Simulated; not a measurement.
A relaxation computed with an electronic-structure code, from input to last step.

```yaml
crystal:
  lattice:
    - [4.5094431771, -2.0223222079, 0.0065511293]
    - [4.5094431771, 2.0223222079, 0.0065511293]
    - [-1.6950582095, 0.0, 5.3754653352]
  atoms:
    - { symbol: Ti, position: [0.0, 0.0, 0.5] }
    - { symbol: Ti, position: [0.3356905738, 0.3356905738, 0.1703443023] }
    - { symbol: Ti, position: [0.6643094262, 0.6643094262, 0.8296556977] }
    - { symbol: Ti, position: [0.3466070379, 0.3466070379, 0.6744128755] }
    - { symbol: Ti, position: [0.6533929621, 0.6533929621, 0.3255871245] }
    - { symbol: O, position: [0.1675323996, 0.1675323996, 0.337954273] }
    - { symbol: O, position: [0.8324676004, 0.8324676004, 0.662045727] }
    - { symbol: O, position: [0.1683265566, 0.1683265566, 0.8334906111] }
    - { symbol: O, position: [0.8316734434, 0.8316734434, 0.1665093889] }
    - { symbol: O, position: [0.5, 0.5, 0.0] }
basis:
  ecutwfc: 420
kpoints:
  mp_grid: { grid: [10, 10, 8] }
hamiltonian:
  xc: pbesol
scf:
  occupations: { method: gaussian, width: 0.1 }
output:
  forces: true
  stress: true
  eigenvalues: true
relax:
  adjacent_minimum: "off"
  f_tol: 0.01
  max_steps: 30
  cell: { stress_tol: 0.1, fix: [volume] }
```

```bash
dft run input.yaml --threads 2 --pin off --max-ram 5120MiB --backend cpu --events-out ev --progress --plain --runs-dir out
```

All numbers below come from DFT PBEsol, scalar-relativistic, plane waves, PAW.

The volume is held at 0.94 times that of the relaxed cell.

Of 6 frames 5 are shown, positions in Å and forces in eV/Å; the SCF threshold varies from step to step. Steps run on the plane waves of an earlier cell, with a Pulay correction in the pressure. The basis is chosen afresh for the last frame, the zero of the energies, and at times for earlier ones too; energy and pressure step there, also at an unchanged geometry. The mark taken_back stands on steps that the optimiser undid.

```xyz
10
Lattice="4.5094 -2.0223 0.0066 4.5094 2.0223 0.0066 -1.6951 0.0000 5.3755" Properties=species:S:1:pos:R:3:forces:R:3 pbc="T T T" step=1 free_energy_over_end_meV_per_atom=0.87 pressure_GPa=15.67
Ti   -0.8475    0.0000    2.6877    0.0000    0.0000    0.0000
Ti    2.7388    0.0000    0.9201    0.0111    0.0000    0.0750
Ti    4.5850    0.0000    4.4685   -0.0111    0.0000   -0.0750
Ti    1.9828    0.0000    3.6298    0.0296    0.0000   -0.1111
Ti    5.3410    0.0000    1.7587   -0.0296    0.0000    0.1111
O     0.9381    0.0000    1.8189   -0.0690    0.0000   -0.1533
O     6.3857    0.0000    3.5697    0.0690    0.0000    0.1533
O     0.1053    0.0000    4.4826   -0.1712    0.0000    0.0889
O     7.2185    0.0000    0.9060    0.1712    0.0000   -0.0889
O     4.5094    0.0000    0.0066    0.0000    0.0000    0.0000
10
Lattice="4.5117 -2.0237 0.0066 4.5117 2.0237 0.0066 -1.6959 0.0000 5.3690" Properties=species:S:1:pos:R:3:forces:R:3 pbc="T T T" step=2 free_energy_over_end_meV_per_atom=0.31 pressure_GPa=15.27
Ti   -0.8479    0.0000    2.6845    0.0000    0.0000    0.0000
Ti    2.7419    0.0000    0.9216    0.0055    0.0000    0.0314
Ti    4.5855    0.0000    4.4605   -0.0055    0.0000   -0.0314
Ti    1.9796    0.0000    3.6232   -0.0094    0.0000   -0.0769
Ti    5.3478    0.0000    1.7590    0.0094    0.0000    0.0769
O     0.9350    0.0000    1.8081   -0.0489    0.0000   -0.0884
O     6.3925    0.0000    3.5740    0.0489    0.0000    0.0884
O     0.0978    0.0000    4.4823   -0.0735    0.0000    0.0415
O     7.2297    0.0000    0.8999    0.0735    0.0000   -0.0415
O     4.5117    0.0000    0.0066    0.0000    0.0000    0.0000
10
Lattice="4.5091 -2.0252 0.0026 4.5091 2.0252 0.0026 -1.6996 0.0000 5.3696" Properties=species:S:1:pos:R:3:forces:R:3 pbc="T T T" step=3 free_energy_over_end_meV_per_atom=0.01 pressure_GPa=14.76
Ti   -0.8498    0.0000    2.6848    0.0000    0.0000    0.0000
Ti    2.7410    0.0000    0.9209   -0.0008    0.0000   -0.0061
Ti    4.5776    0.0000    4.4540    0.0008    0.0000    0.0061
Ti    1.9686    0.0000    3.6156   -0.0247    0.0000   -0.0205
Ti    5.3501    0.0000    1.7593    0.0247    0.0000    0.0205
O     0.9261    0.0000    1.7934   -0.0072    0.0000   -0.0024
O     6.3925    0.0000    3.5815    0.0072    0.0000    0.0024
O     0.0864    0.0000    4.4861    0.0202    0.0000   -0.0018
O     7.2322    0.0000    0.8888   -0.0202    0.0000    0.0018
O     4.5091    0.0000    0.0026    0.0000    0.0000    0.0000
10
Lattice="4.5088 -2.0245 0.0076 4.5088 2.0245 0.0076 -1.6936 0.0000 5.3701" Properties=species:S:1:pos:R:3:forces:R:3 pbc="T T T" step=4 free_energy_over_end_meV_per_atom=0.03 pressure_GPa=14.74 taken_back
Ti   -0.8468    0.0000    2.6850    0.0000    0.0000    0.0000
Ti    2.7429    0.0000    0.9225   -0.0059    0.0000    0.0003
Ti    4.5811    0.0000    4.4628    0.0059    0.0000   -0.0003
Ti    1.9711    0.0000    3.6157    0.0173    0.0000    0.0224
Ti    5.3529    0.0000    1.7696   -0.0173    0.0000   -0.0224
O     0.9271    0.0000    1.7940    0.0117    0.0000   -0.0078
O     6.3969    0.0000    3.5912   -0.0117    0.0000    0.0078
O     0.0925    0.0000    4.4878   -0.0082    0.0000   -0.0027
O     7.2315    0.0000    0.8974    0.0082    0.0000    0.0027
O     4.5088    0.0000    0.0076    0.0000    0.0000    0.0000
10
Lattice="4.5088 -2.0254 0.0034 4.5088 2.0254 0.0034 -1.6985 0.0000 5.3693" Properties=species:S:1:pos:R:3:forces:R:3 pbc="T T T" step=6 free_energy_over_end_meV_per_atom=0.00 pressure_GPa=14.73
Ti   -0.8493    0.0000    2.6846    0.0000    0.0000    0.0000
Ti    2.7413    0.0000    0.9207   -0.0001    0.0000   -0.0011
Ti    4.5778    0.0000    4.4555    0.0001    0.0000    0.0011
Ti    1.9680    0.0000    3.6139   -0.0015    0.0000   -0.0008
Ti    5.3512    0.0000    1.7623    0.0015    0.0000    0.0008
O     0.9253    0.0000    1.7917    0.0020    0.0000   -0.0002
O     6.3939    0.0000    3.5845   -0.0020    0.0000    0.0002
O     0.0884    0.0000    4.4856    0.0008    0.0000    0.0009
O     7.2307    0.0000    0.8906   -0.0008    0.0000   -0.0009
O     4.5088    0.0000    0.0034    0.0000    0.0000    0.0000
```

Time: 3.7 min on 2 threads of Arm Neoverse V2 (shared host), peak memory 1.1 GiB.

Spin polarisation was left out, and a magnetic state may lie lower.